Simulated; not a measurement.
## Field gradients at the nuclei in RbTi₂P₃O₁₂

The cell is a Materials Project structure (computed, not necessarily an observed phase), atoms as given.

```cif
data_RbTi2P3O12
_symmetry_space_group_name_H-M 'R-3c:H'
_symmetry_Int_Tables_number 167
_cell_length_a 8.4390
_cell_length_b 8.4390
_cell_length_c 23.8032
_cell_angle_alpha 90.000
_cell_angle_beta 90.000
_cell_angle_gamma 120.000
loop_
_atom_site_label
_atom_site_type_symbol
_atom_site_symmetry_multiplicity
_atom_site_Wyckoff_symbol
_atom_site_fract_x
_atom_site_fract_y
_atom_site_fract_z
Rb Rb 6 b 0.0000 0.0000 0.0000
Ti Ti 12 c 0.0000 0.0000 0.8492
P P 18 e 0.6132 0.9465 0.4167
O13 O 36 f 0.1847 0.7290 0.4676
O25 O 36 f 0.3644 0.8675 0.5652
```

One atom of each set is listed; the run and its k-mesh use a cell of 36 atoms with edges of 9.31, 9.31, 9.31 Å.

All values are calculated (DFT, r2SCAN, plane waves and PAW, scalar-relativistic, 500 eV cutoff, Γ-centred 3×3×3 k-points, Fermi–Dirac smearing 0.02 eV), not measured.

Conventions: |V_zz| ≥ |V_yy| ≥ |V_xx|, η = (V_xx − V_yy)/V_zz, C_Q = eQV_zz/h.

⁸⁷Rb: I = 3/2, Q = 133.5 mb; ⁴⁹Ti: I = 7/2, Q = 247.0 mb; 17O: I = 5/2, Q = -25.58 mb. Quadrupole moments are those of Pyykkö's year-2017 table.

```tsv
site	atoms	first shell	V_zz (10²¹ V/m²)	η	C_Q (MHz)
Rb	2	6 O at 2.89 Å	-7.83	0.00	-25.3
Ti	4	6 O at 1.96–1.97 Å	-0.63	0.00	-3.78
P	6	4 O at 1.55 Å	-0.78	0.83	–
O13	12	1 P at 1.55 Å, 1 Ti at 1.96 Å, angle 145°	9.80	0.11	-6.06
O25	12	1 P at 1.55 Å, 1 Ti at 1.97 Å, angle 159°; also 1 Rb at 2.89 Å	10.26	0.07	-6.34
```

An axis of threefold or higher order runs through Rb and Ti, so V_zz lies along it and η is zero. At O13 and O25 V_zz points along the shorter of its two bonds, to P (within 8°) in each case.

P has no stable isotope with a ground-state quadrupole moment in the table, so no C_Q is given.

At this cell the principal stresses reach 5 GPa in size with r2SCAN, which can matter for small gradients. The largest force is 0.3 eV/Å, so the atoms aren't at the calculated equilibrium and relaxing them would move these values. Without spin–orbit coupling (the program notes it for Rb) the gradients can shift by some per cent, and by up to a factor of two, as the program warns.

Run time: the run behind this (36 atoms in its input) took 70 s (wall time) on one thread of Intel Xeon 6975P-C (Granite Rapids). Command: `dft run input.yaml --threads 1 --pin off --max-ram 2560MiB --backend cpu --events-out ev --progress --plain --runs-dir out`. The host was shared, and the program was a development build.
